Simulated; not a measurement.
LiYB₄H₁₆, one structure, two calculations

Cell: a Materials Project structure (computed, not necessarily an observed phase), atoms as given.

Space group P-42c (No. 112); a = 6.1273, c = 12.2127 Å.

```
site  Wyckoff  site symmetry       x       y       z
  Li       2a           222.  0.0000  0.0000  0.7500
   Y       2c           222.  0.5000  0.5000  0.7500
   B       8n              1  0.7427  0.7472  0.8554
 H13       8n              1  0.5547  0.8187  0.8471
 H21       8n              1  0.8103  0.7159  0.7605
 H29       8n              1  0.7349  0.5640  0.8983
 H37       8n              1  0.8582  0.8707  0.9059
```

One atom of each set is listed.

First run. Method: Kohn–Sham DFT, PBE, plane waves and PAW, scalar-relativistic, 420 eV cutoff, Γ-centred 5×5×3 k-points, Fermi–Dirac smearing 0.02 eV.

```
site  V_zz (10²¹ V/m²)     η
  Li            -0.044  0.94
   Y              3.21  0.82
   B             -0.74  0.63
 H13              1.59  0.19
 H21              1.49  0.32
 H29              1.59  0.17
 H37              1.89  0.07
```

Second run. The same atoms and settings, except that the functional is r2SCAN and the cutoff is 500 eV.

Q: What does the second run give?

A: 

```
site   V_zz     η  change of V_zz
  Li  0.039  0.57               –
   Y   3.15  0.82           -0.06
   B  -0.78  0.60           -0.04
 H13   1.58  0.20           -0.01
 H21   1.48  0.34           -0.01
 H29   1.58  0.18           -0.01
 H37   1.87  0.07           -0.02
```

The largest change of V_zz along a kept axis is on Y, from 3.21 to 3.15. In per cent, |V_zz| changes by -2 on Y, +5 on B, -1 to 0 on H (all sites that start above 0.5). On Li the largest principal value lies along another axis in the second run, so the two V_zz can't be compared directly.

Without spin–orbit coupling (the program notes it for Y) the gradients can shift by some per cent, and by up to a factor of two, as the program warns. The lattice is static: at room temperature BH₄ may turn and average the couplings of its hydrogen.

Of two timed runs behind this (inputs of 44 atoms), the shorter took 75 s of wall time and the longer 2.3 min, on one thread of Arm Neoverse V1. Launch command: `dft run input.yaml --threads 1 --pin off --max-ram 2560MiB --backend cpu --events-out ev --progress --plain --runs-dir out`. The hosts were shared, and the program was a development build.
